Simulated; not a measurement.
**Collinear states of CoTe2**

Level of theory: DFT PBE, scalar-relativistic, plane waves, PAW.

```yaml
crystal:
  lattice:
    - [5.30100, 0.00000, 0.00000]
    - [0.00000, 6.29800, 0.00000]
    - [0.00000, 0.00000, 3.88200]
  atoms:
    - { symbol: Co, position: [0.00000, 0.00000, 0.00000] }
    - { symbol: Co, position: [0.50000, 0.50000, 0.50000] }
    - { symbol: Te, position: [0.22000, 0.36000, 0.00000] }
    - { symbol: Te, position: [0.28000, 0.86000, 0.50000] }
    - { symbol: Te, position: [0.78000, 0.64000, 0.00000] }
    - { symbol: Te, position: [0.72000, 0.14000, 0.50000] }
```

```
plane-wave cutoff                               : 420 eV
Γ-centred k-mesh                                : 8×6×10
occupation rule                                 : Gaussian smearing, 0.1 eV
list of starting moments (μB, in atom order)    : 3 3 0 0 0 0
check for lower electronic states after the SCF : off
```

All runs keep this geometry, which isn't relaxed for the lowest state (largest force there 0.370 eV/Å, pressure 1.8 GPa) and needn't be a stable compound; relaxing each order can shift differences of a few meV. Signs run over the atoms with starting moments. The large starts are 4.5 4.5 0 0 0 0 μB. The small starts are 0.5 0.5 0 0 0 0 μB. Site moments are spin moments in atom-centred spheres that scale with the neighbour distance. The states are those that the runs reached from these starts; a lower one can exist.

Q: Starts tried: no spin; ferromagnetic; large parallel starting moments; antiferromagnetic in the cell, signs +-; small parallel starting moments. Which state comes out lowest, and what are the moments?

A: The lowest state is ferromagnetic, reached from the start “ferromagnetic” and the start “large parallel starting moments” and the start “small parallel starting moments”, with site moments (μB) Co +0.44 (×2). The next state lies only 1.08 meV/atom higher, which mesh, smearing and relaxation can turn, so the order isn't settled.

| start | ends | energy above lowest (meV/atom) | site moments (μB) | gap on mesh (eV) | P (GPa) |
| --- | --- | --- | --- | --- | --- |
| no spin | non-magnetic | 1.08 | none over 0.05 | metal | 1.6 |
| ferromagnetic | ferromagnetic | 0.00 | Co +0.44 (×2) | metal | 1.8 |
| large parallel starting moments | ferromagnetic | 0.00 | Co +0.44 (×2) | metal | 1.8 |
| antiferromagnetic in the cell, signs +- | non-magnetic | 1.08 | none over 0.05 | metal | 1.6 |
| small parallel starting moments | ferromagnetic | 0.00 | Co +0.44 (×2) | metal | 1.8 |

Cost: 5 runs of about 23 core-minutes in all, on Arm Neoverse V2 (shared hosts).